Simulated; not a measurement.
**CsBr with oxygen replacing Br — gradients around a point defect**

Defect: oxygen replacing Br, cell charge -1, 32 atoms; a supercell of CsBr (CsCl type, Pm-3m) built from a computed structure from the Materials Project (it need not be an observed phase), with all atoms left at the host's positions.

Space group Fm-3m (No. 225); a = 17.3025 Å.

```
site  Wyckoff  site symmetry       x       y       z
 Cs1      32f            .3m  0.3750  0.8750  0.8750
 Cs6      32f            .3m  0.6250  0.1250  0.3750
   O       4b           m-3m  0.5000  0.0000  0.0000
Br18      24d           m.mm  0.5000  0.2500  0.2500
Br21       8c           -43m  0.7500  0.2500  0.2500
Br24      24e           4m.m  0.7500  0.5000  0.5000
Br28       4a           m-3m  0.0000  0.5000  0.5000
```

One atom of each set is listed; the run and its k-mesh use a cell of 32 atoms with edges of 12.23, 12.23, 12.23 Å.

The numbers come from a DFT calculation (PBE, plane waves and PAW, scalar-relativistic, 420 eV cutoff, Γ-centred 2×2×2 k-points, Fermi–Dirac smearing 0.01 eV, cell charge -1).

V_zz is the principal component of the electric field gradient with the largest magnitude, η = (V_xx − V_yy)/V_zz and C_Q = eQV_zz/h.

Moments used: Q(17O) = -25.58 mb; Q(133Cs) = -3.430 mb; Q(79Br) = 308.7 mb.

**Question.** What gradients do the nuclei at and around the defect feel?

**Answer.** The run is not spin-polarised.

```tsv
site	atoms alike	distance (Å)	V_zz (10²¹ V/m²)	η	C_Q (MHz)
O	1	0.00	0.00	–	0
Cs1	8	3.75	-3.05	0.00	0.253
Br24	6	4.33	-1.75	0.00	-13.0
Br18	6	6.12	-0.90	0.72	-6.68
Cs6	8	7.17	0.20	0.00	-0.017
Br21	2	7.49	0.00	–	0
Br28	1	8.65	0.00	–	0
```

In the pure host every site is cubic and has no gradient, so all of these come from the defect and its images.

The impurity has 8 Cs at 3.75 Å.

The defect repeats with the cell of 32 atoms, so it feels its images. Br18, Cs6, Br21 and Br28 lie about as near to a second image as to the first, so V_zz and η there (zeros too) aren't those beside a lone defect. A uniform background compensates the cell's charge. Without spin–orbit coupling (the program notes it for Cs) the gradients can shift by some per cent, and by up to a factor of two as the program warns. With a gap of 0.6 eV on this mesh, small gradients can still move by 0.1 × 10²¹ V/m² or more as the k-mesh gets denser. The neighbours have not yet relaxed around the defect (largest force 0.56 eV/Å), and relaxing can change the values around it severalfold.

The run took 94 s of wall time (94 s of CPU time) and 1.9 GiB at its peak, on 1 thread of Arm Neoverse V1 (aarch64; 8 cores open to the job, memory cap 3.0 GiB, no GPU), a shared host with a load of 0.3 a core.
